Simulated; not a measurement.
Band table of CsCuO

```
Cs Cu O
1.0
     2.94950   -5.11900    0.00000
     2.94950    5.11900    0.00000
     0.00000    0.00000    5.08600
Cs Cu O
2 2 2
Direct
  0.67150 0.32850 0.75000
  0.32850 0.67150 0.25000
  0.00000 0.00000 0.50000
  0.00000 0.00000 0.00000
  0.12610 0.87390 0.75000
  0.87390 0.12610 0.25000
```

Atoms are numbered in the order listed.

The cell is COD entry 1536958, as deposited and not checked against the literature; nothing was relaxed.

Spin–orbit coupling is left out, though it moves levels of the heavy atoms by tenths of an eV or more.

Method: DFT, PBE, all-electron LAPW, scalar-relativistic.

Sampling and basis: a Γ-centred 6×6×6 k mesh, Fermi–Dirac smearing of 0.08 eV, basis error target 0.5 meV/atom, no spin polarisation.

Path points, in fractions of the reciprocal vectors: Γ (0.000, 0.000, 0.000), Y (-0.500, 0.500, 0.000), C0 (-0.333, 0.667, 0.000), Σ0 (0.333, 0.333, 0.000), Z (0.000, 0.000, 0.500), A0 (0.333, 0.333, 0.500), E0 (-0.333, 0.667, 0.500), T (-0.500, 0.500, 0.500). Levels in eV from the valence-band top; bands 39 to 75, counted from the lowest band of the run. The gap is 1.11 eV.

```
# k(1/Å) point b39 b40 b41 b42 b43 b44 b45 b46 b47 b48 b49 b50 b51 b52 b53 b54 b55 b56 b57 b58 b59 b60 b61 b62 b63 b64 b65 b66 b67 b68 b69 b70 b71 b72 b73 b74 b75
0.000 Γ -22.05 -21.87 -18.03 -17.57 -9.18 -9.17 -9.15 -8.67 -8.64 -8.56 -5.39 -5.27 -3.92 -3.39 -3.39 -3.28 -2.62 -2.38 -2.22 -2.08 -1.89 -1.82 -1.78 -1.64 -0.07 0.00 1.15 1.31 2.35 4.23 4.44 4.76 4.88 5.01 5.43 5.71 6.99
0.077 - -22.05 -21.88 -18.03 -17.57 -9.17 -9.17 -9.15 -8.68 -8.64 -8.56 -5.40 -5.27 -3.93 -3.40 -3.38 -3.26 -2.62 -2.37 -2.22 -2.08 -1.88 -1.82 -1.78 -1.64 -0.08 0.00 1.11 1.43 2.38 4.24 4.31 4.73 4.78 5.18 5.37 5.80 7.02
0.153 - -22.05 -21.88 -18.04 -17.56 -9.18 -9.15 -9.15 -8.70 -8.63 -8.58 -5.41 -5.28 -3.93 -3.41 -3.37 -3.22 -2.60 -2.37 -2.23 -2.08 -1.88 -1.83 -1.77 -1.64 -0.08 -0.02 1.11 1.67 2.44 4.08 4.27 4.43 4.83 5.15 5.50 5.97 7.06
0.230 - -22.04 -21.89 -18.05 -17.56 -9.20 -9.14 -9.13 -8.72 -8.62 -8.60 -5.43 -5.29 -3.95 -3.41 -3.35 -3.18 -2.57 -2.37 -2.23 -2.08 -1.88 -1.84 -1.75 -1.64 -0.09 -0.03 1.20 1.97 2.55 3.86 4.13 4.32 4.86 4.92 5.89 6.04 7.07
0.307 - -22.03 -21.89 -18.06 -17.55 -9.22 -9.14 -9.10 -8.76 -8.63 -8.61 -5.46 -5.31 -3.96 -3.40 -3.32 -3.14 -2.53 -2.37 -2.24 -2.07 -1.87 -1.85 -1.73 -1.64 -0.10 -0.06 1.38 2.30 2.69 3.68 3.86 4.40 4.56 5.03 5.91 6.31 7.01
0.384 - -22.02 -21.90 -18.07 -17.54 -9.23 -9.13 -9.06 -8.79 -8.66 -8.59 -5.49 -5.33 -3.97 -3.38 -3.29 -3.11 -2.49 -2.37 -2.24 -2.07 -1.87 -1.86 -1.71 -1.64 -0.11 -0.08 1.62 2.63 2.85 3.53 3.64 4.28 4.50 5.15 5.58 6.64 6.69
0.460 - -22.01 -21.91 -18.08 -17.53 -9.25 -9.13 -9.03 -8.81 -8.69 -8.58 -5.51 -5.34 -3.98 -3.36 -3.26 -3.09 -2.46 -2.37 -2.25 -2.07 -1.89 -1.86 -1.69 -1.64 -0.12 -0.10 1.91 2.92 3.02 3.42 3.49 4.05 4.60 5.21 5.28 6.26 6.30
0.537 - -22.01 -21.92 -18.08 -17.53 -9.25 -9.13 -9.00 -8.83 -8.72 -8.58 -5.53 -5.36 -3.99 -3.34 -3.24 -3.07 -2.42 -2.38 -2.26 -2.07 -1.90 -1.86 -1.68 -1.64 -0.13 -0.12 2.18 3.11 3.14 3.36 3.40 3.88 4.68 4.93 5.37 5.96 6.02
0.614 Y -22.00 -21.92 -18.08 -17.52 -9.26 -9.13 -8.99 -8.83 -8.73 -8.57 -5.53 -5.36 -3.99 -3.33 -3.23 -3.07 -2.40 -2.40 -2.26 -2.07 -1.90 -1.86 -1.67 -1.64 -0.13 -0.12 2.30 3.16 3.19 3.34 3.37 3.83 4.71 4.83 5.42 5.85 5.91
0.658 - -22.00 -21.92 -18.08 -17.53 -9.25 -9.13 -8.99 -8.84 -8.73 -8.57 -5.53 -5.36 -4.00 -3.33 -3.23 -3.07 -2.41 -2.40 -2.26 -2.07 -1.90 -1.86 -1.68 -1.64 -0.13 -0.13 2.31 3.05 3.19 3.35 3.49 3.80 4.71 4.84 5.42 5.84 5.97
0.703 - -22.00 -21.92 -18.08 -17.53 -9.23 -9.12 -8.98 -8.84 -8.73 -8.55 -5.53 -5.36 -4.02 -3.33 -3.24 -3.07 -2.45 -2.40 -2.25 -2.06 -1.90 -1.86 -1.68 -1.64 -0.15 -0.13 2.33 2.88 3.19 3.40 3.67 3.72 4.69 4.87 5.45 5.86 6.09
0.747 - -22.00 -21.92 -18.09 -17.53 -9.21 -9.12 -8.97 -8.85 -8.74 -8.52 -5.53 -5.36 -4.06 -3.32 -3.24 -3.07 -2.50 -2.41 -2.25 -2.06 -1.90 -1.86 -1.69 -1.64 -0.18 -0.13 2.37 2.70 3.19 3.48 3.60 3.86 4.65 4.92 5.49 5.93 6.23
0.792 - -21.99 -21.92 -18.09 -17.54 -9.19 -9.10 -8.96 -8.86 -8.75 -8.49 -5.53 -5.35 -4.11 -3.32 -3.25 -3.08 -2.57 -2.41 -2.24 -2.06 -1.90 -1.86 -1.70 -1.64 -0.21 -0.13 2.41 2.53 3.20 3.46 3.59 4.05 4.61 5.00 5.55 6.04 6.38
0.836 - -21.99 -21.93 -18.10 -17.55 -9.17 -9.06 -8.95 -8.87 -8.77 -8.46 -5.53 -5.35 -4.16 -3.32 -3.26 -3.08 -2.66 -2.41 -2.24 -2.06 -1.91 -1.86 -1.71 -1.64 -0.24 -0.14 2.36 2.47 3.21 3.30 3.73 4.23 4.56 5.09 5.64 6.20 6.26
0.881 - -21.98 -21.93 -18.10 -17.55 -9.17 -9.01 -8.93 -8.88 -8.79 -8.43 -5.53 -5.35 -4.21 -3.31 -3.28 -3.08 -2.75 -2.42 -2.24 -2.06 -1.91 -1.86 -1.72 -1.64 -0.28 -0.14 2.20 2.52 3.14 3.21 3.88 4.39 4.51 5.22 5.75 6.14 6.39
0.925 - -21.97 -21.94 -18.10 -17.56 -9.17 -8.94 -8.91 -8.88 -8.81 -8.41 -5.53 -5.34 -4.26 -3.31 -3.29 -3.09 -2.85 -2.42 -2.24 -2.06 -1.91 -1.87 -1.73 -1.64 -0.31 -0.14 2.04 2.56 3.00 3.22 4.05 4.46 4.54 5.36 5.89 6.01 6.61
0.969 C0 -21.96 -21.94 -18.11 -17.57 -9.17 -8.88 -8.88 -8.87 -8.83 -8.40 -5.53 -5.33 -4.30 -3.32 -3.30 -3.09 -2.94 -2.43 -2.23 -2.05 -1.91 -1.87 -1.74 -1.64 -0.34 -0.14 1.90 2.55 2.93 3.23 4.19 4.45 4.67 5.54 5.89 6.05 6.73
1.058 - -21.96 -21.94 -18.11 -17.58 -9.17 -8.89 -8.89 -8.83 -8.79 -8.40 -5.52 -5.33 -4.33 -3.33 -3.32 -3.10 -3.03 -2.43 -2.23 -2.05 -1.90 -1.87 -1.75 -1.64 -0.36 -0.13 1.76 2.48 2.89 3.21 4.19 4.58 4.83 5.68 5.79 6.13 6.90
1.147 - -21.97 -21.94 -18.11 -17.59 -9.17 -8.91 -8.90 -8.81 -8.69 -8.42 -5.50 -5.32 -4.34 -3.35 -3.34 -3.12 -3.09 -2.43 -2.23 -2.05 -1.90 -1.87 -1.76 -1.64 -0.37 -0.12 1.64 2.43 2.82 3.16 4.10 4.81 5.04 5.71 5.73 6.16 7.25
1.235 - -21.97 -21.93 -18.10 -17.59 -9.16 -8.93 -8.91 -8.79 -8.61 -8.47 -5.49 -5.31 -4.35 -3.38 -3.36 -3.16 -3.10 -2.44 -2.23 -2.05 -1.89 -1.87 -1.76 -1.64 -0.37 -0.11 1.56 2.42 2.76 3.09 4.02 5.04 5.19 5.65 5.69 6.22 7.41
1.324 - -21.97 -21.93 -18.10 -17.60 -9.16 -8.93 -8.91 -8.79 -8.53 -8.52 -5.49 -5.30 -4.35 -3.39 -3.37 -3.18 -3.10 -2.44 -2.22 -2.05 -1.89 -1.87 -1.76 -1.64 -0.38 -0.11 1.53 2.42 2.74 3.06 3.99 5.15 5.24 5.59 5.68 6.26 7.37
1.412 - -21.97 -21.93 -18.10 -17.59 -9.16 -8.93 -8.91 -8.79 -8.61 -8.47 -5.49 -5.31 -4.35 -3.38 -3.36 -3.16 -3.10 -2.44 -2.23 -2.05 -1.89 -1.87 -1.76 -1.64 -0.37 -0.11 1.56 2.42 2.76 3.09 4.02 5.04 5.19 5.65 5.69 6.22 7.41
1.501 - -21.97 -21.94 -18.11 -17.59 -9.17 -8.91 -8.90 -8.81 -8.69 -8.42 -5.50 -5.32 -4.34 -3.35 -3.34 -3.12 -3.09 -2.43 -2.23 -2.05 -1.90 -1.87 -1.76 -1.64 -0.37 -0.12 1.64 2.43 2.82 3.16 4.10 4.81 5.04 5.71 5.73 6.16 7.25
1.589 - -21.96 -21.94 -18.11 -17.58 -9.17 -8.89 -8.89 -8.83 -8.79 -8.40 -5.52 -5.33 -4.33 -3.33 -3.32 -3.10 -3.03 -2.43 -2.23 -2.05 -1.90 -1.87 -1.75 -1.64 -0.36 -0.13 1.76 2.48 2.89 3.21 4.19 4.58 4.83 5.68 5.79 6.13 6.90
1.678 Σ0 -21.96 -21.94 -18.11 -17.57 -9.17 -8.88 -8.88 -8.87 -8.83 -8.40 -5.53 -5.33 -4.30 -3.32 -3.30 -3.09 -2.94 -2.43 -2.23 -2.05 -1.91 -1.87 -1.74 -1.64 -0.34 -0.14 1.90 2.55 2.93 3.23 4.19 4.45 4.67 5.54 5.89 6.05 6.73
1.766 - -21.96 -21.95 -18.11 -17.59 -9.18 -8.89 -8.87 -8.83 -8.74 -8.41 -5.51 -5.32 -4.35 -3.33 -3.32 -3.11 -3.10 -2.43 -2.23 -2.05 -1.90 -1.87 -1.75 -1.64 -0.37 -0.13 1.64 2.33 3.02 3.23 4.17 4.77 4.90 5.64 5.93 6.39 6.65
1.855 - -21.97 -21.93 -18.10 -17.59 -9.18 -8.94 -8.85 -8.77 -8.62 -8.47 -5.50 -5.31 -4.35 -3.36 -3.33 -3.23 -3.10 -2.43 -2.23 -2.05 -1.89 -1.87 -1.77 -1.64 -0.38 -0.12 1.44 2.05 3.19 3.23 4.07 5.10 5.20 5.39 6.30 6.41 6.75
1.944 - -21.99 -21.91 -18.09 -17.60 -9.19 -9.00 -8.85 -8.72 -8.56 -8.55 -5.47 -5.30 -4.29 -3.37 -3.34 -3.27 -3.09 -2.43 -2.22 -2.06 -1.88 -1.87 -1.77 -1.64 -0.35 -0.10 1.31 1.79 3.10 3.47 4.00 5.15 5.28 5.55 6.09 6.43 7.16
2.032 - -22.01 -21.90 -18.08 -17.60 -9.19 -9.06 -8.88 -8.67 -8.65 -8.53 -5.45 -5.29 -4.20 -3.39 -3.35 -3.28 -3.03 -2.42 -2.22 -2.06 -1.88 -1.86 -1.78 -1.64 -0.30 -0.07 1.24 1.57 2.96 3.74 3.97 4.93 5.43 5.69 5.77 6.26 7.42
2.121 - -22.03 -21.89 -18.06 -17.59 -9.18 -9.11 -8.97 -8.68 -8.62 -8.54 -5.43 -5.29 -4.10 -3.39 -3.36 -3.28 -2.92 -2.40 -2.21 -2.07 -1.88 -1.85 -1.78 -1.64 -0.22 -0.05 1.22 1.39 2.77 3.99 4.02 4.73 5.47 5.52 5.59 6.01 7.23
2.210 - -22.04 -21.88 -18.05 -17.58 -9.17 -9.14 -9.07 -8.68 -8.59 -8.59 -5.41 -5.28 -4.01 -3.39 -3.37 -3.28 -2.79 -2.39 -2.21 -2.08 -1.88 -1.83 -1.78 -1.64 -0.15 -0.02 1.25 1.26 2.57 4.07 4.31 4.57 5.23 5.35 5.53 5.81 7.10
2.298 - -22.05 -21.88 -18.03 -17.57 -9.17 -9.16 -9.14 -8.67 -8.63 -8.56 -5.40 -5.27 -3.95 -3.39 -3.38 -3.28 -2.67 -2.38 -2.22 -2.08 -1.88 -1.82 -1.78 -1.64 -0.09 -0.01 1.18 1.29 2.41 4.17 4.47 4.58 5.03 5.12 5.47 5.73 7.02
2.387 Γ -22.05 -21.87 -18.03 -17.57 -9.18 -9.17 -9.15 -8.67 -8.64 -8.56 -5.39 -5.27 -3.92 -3.39 -3.39 -3.28 -2.62 -2.38 -2.22 -2.08 -1.89 -1.82 -1.78 -1.64 -0.07 0.00 1.15 1.31 2.35 4.23 4.44 4.76 4.88 5.01 5.43 5.71 6.99
2.464 - -22.05 -21.88 -18.03 -17.58 -9.17 -9.16 -9.15 -8.68 -8.65 -8.57 -5.38 -5.26 -3.92 -3.43 -3.41 -3.26 -2.66 -2.37 -2.22 -2.06 -1.88 -1.81 -1.74 -1.63 -0.09 -0.08 1.23 1.35 2.33 4.26 4.38 4.50 4.93 5.42 5.43 5.65 7.07
2.542 - -22.04 -21.88 -18.01 -17.59 -9.17 -9.15 -9.14 -8.69 -8.66 -8.60 -5.36 -5.23 -3.89 -3.53 -3.47 -3.21 -2.76 -2.36 -2.21 -2.00 -1.88 -1.78 -1.65 -1.59 -0.27 -0.12 1.40 1.47 2.26 3.94 4.36 4.69 5.08 5.35 5.59 5.95 6.73
2.619 - -22.03 -21.89 -17.99 -17.61 -9.16 -9.12 -9.12 -8.72 -8.68 -8.65 -5.33 -5.20 -3.86 -3.66 -3.56 -3.12 -2.88 -2.34 -2.20 -1.97 -1.90 -1.74 -1.52 -1.51 -0.50 -0.18 1.63 1.65 2.19 3.53 4.51 4.97 5.14 5.30 5.66 6.38 6.49
2.696 - -22.02 -21.90 -17.97 -17.64 -9.15 -9.09 -9.09 -8.75 -8.72 -8.71 -5.28 -5.15 -3.81 -3.79 -3.67 -3.01 -3.00 -2.31 -2.18 -1.98 -1.93 -1.73 -1.39 -1.39 -0.72 -0.26 1.88 1.89 2.13 3.16 4.69 4.91 5.32 5.56 5.78 6.10 7.03
2.773 - -22.01 -21.91 -17.93 -17.68 -9.13 -9.06 -9.05 -8.79 -8.79 -8.75 -5.23 -5.11 -3.90 -3.78 -3.74 -3.13 -2.85 -2.28 -2.15 -2.00 -1.96 -1.76 -1.28 -1.24 -0.90 -0.36 2.09 2.13 2.15 2.85 4.70 4.83 5.67 5.71 5.95 6.11 7.53
2.850 - -21.99 -21.92 -17.90 -17.72 -9.10 -9.03 -9.00 -8.85 -8.83 -8.80 -5.18 -5.09 -3.98 -3.88 -3.67 -3.26 -2.67 -2.24 -2.12 -2.05 -2.00 -1.87 -1.19 -1.09 -1.01 -0.48 2.09 2.36 2.40 2.59 4.54 4.81 5.74 6.13 6.13 6.43 7.57
2.928 - -21.97 -21.94 -17.85 -17.77 -9.06 -9.01 -8.95 -8.90 -8.87 -8.85 -5.13 -5.08 -4.02 -3.96 -3.58 -3.37 -2.48 -2.19 -2.09 -2.09 -2.09 -2.00 -1.13 -1.06 -0.92 -0.62 2.14 2.39 2.55 2.57 4.47 4.65 5.96 6.27 6.57 6.77 7.32
3.005 Z -21.96 -21.96 -17.81 -17.81 -9.02 -9.02 -8.90 -8.90 -8.90 -8.90 -5.09 -5.09 -4.01 -4.01 -3.48 -3.48 -2.27 -2.27 -2.14 -2.14 -2.05 -2.05 -1.09 -1.09 -0.77 -0.77 2.24 2.24 2.63 2.63 4.51 4.51 6.21 6.21 7.03 7.03 7.07
3.094 - -21.95 -21.95 -17.81 -17.81 -9.04 -9.04 -8.92 -8.92 -8.85 -8.85 -5.09 -5.09 -4.02 -4.02 -3.51 -3.51 -2.27 -2.27 -2.14 -2.14 -2.05 -2.05 -1.09 -1.09 -0.78 -0.78 2.25 2.25 2.65 2.65 4.56 4.56 6.14 6.14 6.87 6.87 7.18
3.182 - -21.95 -21.95 -17.82 -17.82 -9.07 -9.07 -8.93 -8.93 -8.75 -8.75 -5.09 -5.09 -4.03 -4.03 -3.58 -3.58 -2.27 -2.27 -2.14 -2.14 -2.05 -2.05 -1.09 -1.09 -0.83 -0.83 2.29 2.29 2.74 2.74 4.70 4.70 5.96 5.96 6.71 6.71 7.21
3.271 - -21.95 -21.95 -17.83 -17.83 -9.09 -9.09 -8.96 -8.96 -8.64 -8.64 -5.08 -5.08 -4.05 -4.05 -3.68 -3.68 -2.27 -2.27 -2.14 -2.14 -2.05 -2.05 -1.10 -1.10 -0.88 -0.88 2.34 2.34 2.88 2.88 4.85 4.85 5.79 5.79 6.51 6.51 7.23
3.360 - -21.95 -21.95 -17.85 -17.85 -9.11 -9.11 -8.96 -8.96 -8.54 -8.54 -5.06 -5.06 -4.07 -4.07 -3.79 -3.79 -2.26 -2.26 -2.14 -2.14 -2.05 -2.05 -1.10 -1.10 -0.94 -0.94 2.39 2.39 3.07 3.07 4.94 4.94 5.68 5.68 6.30 6.30 7.26
3.448 - -21.94 -21.94 -17.86 -17.86 -9.16 -9.16 -8.94 -8.94 -8.46 -8.46 -5.05 -5.05 -4.08 -4.08 -3.87 -3.87 -2.25 -2.25 -2.13 -2.13 -2.05 -2.05 -1.11 -1.11 -0.98 -0.98 2.43 2.43 3.26 3.26 4.97 4.97 5.57 5.57 6.19 6.19 7.28
3.537 - -21.94 -21.94 -17.86 -17.86 -9.22 -9.22 -8.90 -8.90 -8.43 -8.43 -5.03 -5.03 -4.08 -4.08 -3.92 -3.92 -2.23 -2.23 -2.13 -2.13 -2.04 -2.04 -1.11 -1.11 -1.00 -1.00 2.47 2.47 3.41 3.41 5.01 5.01 5.36 5.36 6.15 6.15 7.25
3.626 - -21.94 -21.94 -17.86 -17.86 -9.27 -9.27 -8.86 -8.86 -8.45 -8.45 -5.01 -5.01 -4.08 -4.08 -3.89 -3.89 -2.22 -2.22 -2.12 -2.12 -2.01 -2.01 -1.11 -1.11 -1.00 -1.00 2.52 2.52 3.50 3.50 5.06 5.06 5.16 5.16 6.03 6.03 7.16
3.714 A0 -21.94 -21.94 -17.85 -17.85 -9.32 -9.32 -8.82 -8.82 -8.51 -8.51 -4.99 -4.99 -4.10 -4.10 -3.79 -3.79 -2.22 -2.22 -2.12 -2.12 -1.98 -1.98 -1.11 -1.11 -0.96 -0.96 2.57 2.57 3.53 3.53 4.88 4.88 5.20 5.20 5.78 5.78 7.02
3.803 - -21.94 -21.94 -17.85 -17.85 -9.29 -9.29 -8.84 -8.84 -8.48 -8.48 -5.00 -5.00 -4.09 -4.09 -3.84 -3.84 -2.22 -2.22 -2.12 -2.12 -2.00 -2.00 -1.11 -1.11 -0.98 -0.98 2.54 2.54 3.53 3.53 4.95 4.95 5.16 5.16 5.91 5.91 7.10
3.891 - -21.94 -21.94 -17.86 -17.86 -9.26 -9.26 -8.87 -8.87 -8.46 -8.46 -5.01 -5.01 -4.09 -4.09 -3.88 -3.88 -2.23 -2.23 -2.12 -2.12 -2.02 -2.02 -1.11 -1.11 -0.99 -0.99 2.52 2.52 3.54 3.54 5.01 5.01 5.13 5.13 5.91 5.91 7.15
3.980 - -21.94 -21.94 -17.86 -17.86 -9.22 -9.22 -8.89 -8.89 -8.44 -8.44 -5.01 -5.01 -4.09 -4.09 -3.91 -3.91 -2.24 -2.24 -2.12 -2.12 -2.03 -2.03 -1.11 -1.11 -1.00 -1.00 2.51 2.51 3.55 3.55 5.06 5.06 5.13 5.13 5.79 5.79 7.11
4.068 - -21.94 -21.94 -17.86 -17.86 -9.21 -9.21 -8.91 -8.91 -8.44 -8.44 -5.01 -5.01 -4.09 -4.09 -3.92 -3.92 -2.25 -2.25 -2.12 -2.12 -2.04 -2.04 -1.11 -1.11 -1.00 -1.00 2.51 2.51 3.56 3.56 5.07 5.07 5.16 5.16 5.72 5.72 7.09
4.157 - -21.94 -21.94 -17.86 -17.86 -9.22 -9.22 -8.89 -8.89 -8.44 -8.44 -5.01 -5.01 -4.09 -4.09 -3.91 -3.91 -2.24 -2.24 -2.12 -2.12 -2.03 -2.03 -1.11 -1.11 -1.00 -1.00 2.51 2.51 3.55 3.55 5.06 5.06 5.13 5.13 5.79 5.79 7.11
4.245 - -21.94 -21.94 -17.86 -17.86 -9.26 -9.26 -8.87 -8.87 -8.46 -8.46 -5.01 -5.01 -4.09 -4.09 -3.88 -3.88 -2.23 -2.23 -2.12 -2.12 -2.02 -2.02 -1.11 -1.11 -0.99 -0.99 2.52 2.52 3.54 3.54 5.01 5.01 5.13 5.13 5.91 5.91 7.15
4.334 - -21.94 -21.94 -17.85 -17.85 -9.29 -9.29 -8.84 -8.84 -8.48 -8.48 -5.00 -5.00 -4.09 -4.09 -3.84 -3.84 -2.22 -2.22 -2.12 -2.12 -2.00 -2.00 -1.11 -1.11 -0.98 -0.98 2.54 2.54 3.53 3.53 4.95 4.95 5.16 5.16 5.91 5.91 7.10
4.422 E0 -21.94 -21.94 -17.85 -17.85 -9.32 -9.32 -8.82 -8.82 -8.51 -8.51 -4.99 -4.99 -4.10 -4.10 -3.79 -3.79 -2.22 -2.22 -2.12 -2.12 -1.98 -1.98 -1.11 -1.11 -0.96 -0.96 2.57 2.57 3.53 3.53 4.88 4.88 5.20 5.20 5.78 5.78 7.02
4.467 - -21.95 -21.95 -17.84 -17.84 -9.34 -9.34 -8.81 -8.81 -8.55 -8.55 -4.98 -4.98 -4.10 -4.10 -3.74 -3.74 -2.22 -2.22 -2.12 -2.12 -1.96 -1.96 -1.11 -1.11 -0.93 -0.93 2.60 2.60 3.52 3.52 4.80 4.80 5.21 5.21 5.64 5.64 6.95
4.511 - -21.95 -21.95 -17.84 -17.84 -9.36 -9.36 -8.81 -8.81 -8.58 -8.58 -4.97 -4.97 -4.11 -4.11 -3.68 -3.68 -2.21 -2.21 -2.12 -2.12 -1.94 -1.94 -1.11 -1.11 -0.90 -0.90 2.64 2.64 3.51 3.51 4.73 4.73 5.20 5.20 5.50 5.50 6.87
4.556 - -21.95 -21.95 -17.83 -17.83 -9.37 -9.37 -8.82 -8.82 -8.59 -8.59 -4.96 -4.96 -4.11 -4.11 -3.62 -3.62 -2.21 -2.21 -2.13 -2.13 -1.93 -1.93 -1.11 -1.11 -0.86 -0.86 2.68 2.68 3.48 3.48 4.67 4.67 5.14 5.14 5.40 5.40 6.81
4.600 - -21.95 -21.95 -17.82 -17.82 -9.38 -9.38 -8.84 -8.84 -8.60 -8.60 -4.95 -4.95 -4.12 -4.12 -3.57 -3.57 -2.21 -2.21 -2.13 -2.13 -1.92 -1.92 -1.11 -1.11 -0.83 -0.83 2.73 2.73 3.45 3.45 4.64 4.64 5.05 5.05 5.32 5.32 6.75
4.645 - -21.95 -21.95 -17.82 -17.82 -9.38 -9.38 -8.87 -8.87 -8.60 -8.60 -4.94 -4.94 -4.12 -4.12 -3.53 -3.53 -2.21 -2.21 -2.13 -2.13 -1.91 -1.91 -1.11 -1.11 -0.80 -0.80 2.78 2.78 3.41 3.41 4.62 4.62 4.97 4.97 5.26 5.26 6.70
4.689 - -21.95 -21.95 -17.82 -17.82 -9.39 -9.39 -8.90 -8.90 -8.60 -8.60 -4.93 -4.93 -4.12 -4.12 -3.50 -3.50 -2.21 -2.21 -2.13 -2.13 -1.90 -1.90 -1.11 -1.11 -0.77 -0.77 2.83 2.83 3.37 3.37 4.61 4.61 4.90 4.90 5.21 5.21 6.67
4.734 - -21.95 -21.95 -17.81 -17.81 -9.39 -9.39 -8.91 -8.91 -8.60 -8.60 -4.93 -4.93 -4.12 -4.12 -3.48 -3.48 -2.21 -2.21 -2.13 -2.13 -1.89 -1.89 -1.11 -1.11 -0.76 -0.76 2.87 2.87 3.33 3.33 4.61 4.61 4.86 4.86 5.17 5.17 6.65
4.778 T -21.95 -21.95 -17.81 -17.81 -9.39 -9.39 -8.92 -8.92 -8.60 -8.60 -4.93 -4.93 -4.12 -4.12 -3.48 -3.48 -2.21 -2.21 -2.13 -2.13 -1.89 -1.89 -1.11 -1.11 -0.75 -0.75 2.88 2.88 3.32 3.32 4.61 4.61 4.85 4.85 5.16 5.16 6.65
```

Timing: the run behind this (6 atoms in its input) took 5.7 min of wall time on 2 threads (processor not recorded). The program was a development build.
